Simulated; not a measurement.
# Calculated gradients around a point defect for CaBr2 with hydrogen replacing Br

Defect: hydrogen replacing Br, neutral cell, 24 atoms; a supercell of CaBr2 (space group Pnnm) built from a Materials Project structure (computed, not necessarily an observed phase), with the ions relaxed around the defect (PBE).

Space group Cm (No. 8); a = 19.1807, b = 8.7315, c = 13.3099 Å, β = 133.94°.

```
site  Wyckoff  site symmetry       x       y       z
 Ca1       2a              m  0.0193  0.0000  0.0041
 Ca2       2a              m  0.9976  0.5000  0.9985
 Ca3       2a              m  0.4969  0.0000  0.4926
 Ca4       2a              m  0.0041  0.0000  0.5060
 Ca5       4b              1  0.7585  0.7758  0.9985
 Ca7       4b              1  0.2489  0.7495  0.4973
   H       2a              m  0.8071  0.0000  0.9870
Br10       2a              m  0.8332  0.5000  0.9662
Br11       2a              m  0.3309  0.0000  0.4638
Br12       2a              m  0.8329  0.0000  0.4665
Br13       2a              m  0.6633  0.0000  0.0331
Br14       2a              m  0.6769  0.5000  0.0296
Br15       2a              m  0.6709  0.5000  0.5370
Br16       2a              m  0.1659  0.5000  0.5291
Br17       4b              1  0.9195  0.7562  0.3025
Br19       4b              1  0.4124  0.7437  0.8024
Br21       4b              1  0.5848  0.7565  0.6979
Br23       4b              1  0.0764  0.7561  0.1948
```

One atom of each set is listed; the run and its k-mesh use a cell of 24 atoms with edges of 10.54, 10.54, 10.54 Å.

All values are calculated (DFT, PBE, plane waves and PAW, scalar-relativistic, 420 eV cutoff, Γ-centred 3×3×3 k-points, Fermi–Dirac smearing 0.01 eV), not measured.

V_zz is the principal component of the electric field gradient with the largest magnitude, η = (V_xx − V_yy)/V_zz and C_Q = eQV_zz/h.

Moments used: Q(2H) = 2.858 mb; Q(43Ca) = -40.80 mb; Q(79Br) = 308.7 mb.

The last gradient column comes from a run on the pure host: its own cell of 6 atoms at the same lattice, PBE, 5×5×8 k-points, ions relaxed with PBE. Small differences can come from the two k-meshes.

**Question.** What gradients do the nuclei at and around the defect feel?

**Answer.** The run is not spin-polarised.

```json
{"site": "H", "atoms alike": "1", "distance (Å)": "0.00", "to the next image (Å)": "8.73", "V_zz (10²¹ V/m²)": "0.36", "η": "0.43", "C_Q (MHz)": "0.025", "V_zz (η) in the pure host": "Br -12.09 (0.51)"}
{"site": "Ca5", "atoms alike": "2", "distance (Å)": "2.22", "to the next image (Å)": "6.85", "V_zz (10²¹ V/m²)": "-2.49", "η": "0.33", "C_Q (MHz)": "2.46", "V_zz (η) in the pure host": "-0.68 (0.45)"}
{"site": "Br13", "atoms alike": "1", "distance (Å)": "3.21", "to the next image (Å)": "7.77", "V_zz (10²¹ V/m²)": "-11.09", "η": "0.73", "C_Q (MHz)": "-82.8", "V_zz (η) in the pure host": "-12.09 (0.51)"}
{"site": "Br17", "atoms alike": "2", "distance (Å)": "3.77", "to the next image (Å)": "7.02", "V_zz (10²¹ V/m²)": "-11.76", "η": "0.49", "C_Q (MHz)": "-87.8", "V_zz (η) in the pure host": "-12.09 (0.51)"}
{"site": "Br21", "atoms alike": "2", "distance (Å)": "3.84", "to the next image (Å)": "7.28", "V_zz (10²¹ V/m²)": "-11.36", "η": "0.50", "C_Q (MHz)": "-84.8", "V_zz (η) in the pure host": "-12.09 (0.51)"}
{"site": "Ca1", "atoms alike": "1", "distance (Å)": "3.92", "to the next image (Å)": "7.16", "V_zz (10²¹ V/m²)": "1.74", "η": "0.46", "C_Q (MHz)": "-1.72", "V_zz (η) in the pure host": "-0.68 (0.45)"}
{"site": "Br23", "atoms alike": "2", "distance (Å)": "4.36", "to the next image (Å)": "7.02", "V_zz (10²¹ V/m²)": "-11.07", "η": "0.50", "C_Q (MHz)": "-82.6", "V_zz (η) in the pure host": "-12.09 (0.51)"}
{"site": "Br10", "atoms alike": "1", "distance (Å)": "4.42", "to the next image (Å)": "4.42", "V_zz (10²¹ V/m²)": "-11.97", "η": "0.02", "C_Q (MHz)": "-89.4", "V_zz (η) in the pure host": "-12.09 (0.51)"}
{"site": "Br19", "atoms alike": "2", "distance (Å)": "4.64", "to the next image (Å)": "6.52", "V_zz (10²¹ V/m²)": "-12.01", "η": "0.52", "C_Q (MHz)": "-89.7", "V_zz (η) in the pure host": "-12.09 (0.51)"}
{"site": "Br16", "atoms alike": "1", "distance (Å)": "4.65", "to the next image (Å)": "7.04", "V_zz (10²¹ V/m²)": "-11.73", "η": "0.51", "C_Q (MHz)": "-87.5", "V_zz (η) in the pure host": "-12.09 (0.51)"}
{"site": "Ca3", "atoms alike": "1", "distance (Å)": "4.94", "to the next image (Å)": "6.60", "V_zz (10²¹ V/m²)": "-0.80", "η": "0.47", "C_Q (MHz)": "0.787", "V_zz (η) in the pure host": "-0.68 (0.45)"}
{"site": "Ca4", "atoms alike": "1", "distance (Å)": "5.08", "to the next image (Å)": "6.49", "V_zz (10²¹ V/m²)": "-0.82", "η": "0.48", "C_Q (MHz)": "0.806", "V_zz (η) in the pure host": "-0.68 (0.45)"}
{"site": "Ca7", "atoms alike": "2", "distance (Å)": "6.20", "to the next image (Å)": "6.55", "V_zz (10²¹ V/m²)": "-0.85", "η": "0.63", "C_Q (MHz)": "0.836", "V_zz (η) in the pure host": "-0.68 (0.45)"}
{"site": "Br11", "atoms alike": "1", "distance (Å)": "6.61", "to the next image (Å)": "7.26", "V_zz (10²¹ V/m²)": "-11.68", "η": "0.48", "C_Q (MHz)": "-87.2", "V_zz (η) in the pure host": "-12.09 (0.51)"}
```

The nearest sites are listed, then the nearest (where missing) and the farthest of each element: 14 of 18 sites, with |V_zz| up to 12.12 on the others.

Against the pure host, among the host's own atoms, the gradient tensor moves most on Br10 at 4.42 Å, by 3.41 along its most changed direction (V_zz from -12.09 to -11.97); on Br11, the farthest listed (6.61 Å), it moves by 0.51. On Ca1 the largest value lies along another axis than in the host, so the two V_zz can't be compared directly.

The impurity has 2 Ca at 2.22 Å, angle 124°. It stands 0.7 Å off the host's site.

The defect repeats with the cell of 24 atoms, so it feels its images. Br10, Ca7 and Br11 lie about as near to a second image as to the first, so V_zz and η there (zeros too) aren't those beside a lone defect. The relaxation keeps the site symmetry m of the start, so the impurity can move only within its mirror plane; a start off the site could end lower.

Timing: of two timed runs behind this (inputs of 6 to 24 atoms), the shorter took 1.8 min of wall time and the longer 9 min, on one thread of Arm Neoverse N1 or Intel Xeon Platinum 8488C (Sapphire Rapids). Launch command: `dft run input.yaml --threads 1 --pin off --max-ram 3072MiB --backend cpu --events-out ev --progress --plain --runs-dir out`. The machines were shared, so the times are rough. The program was a development build.
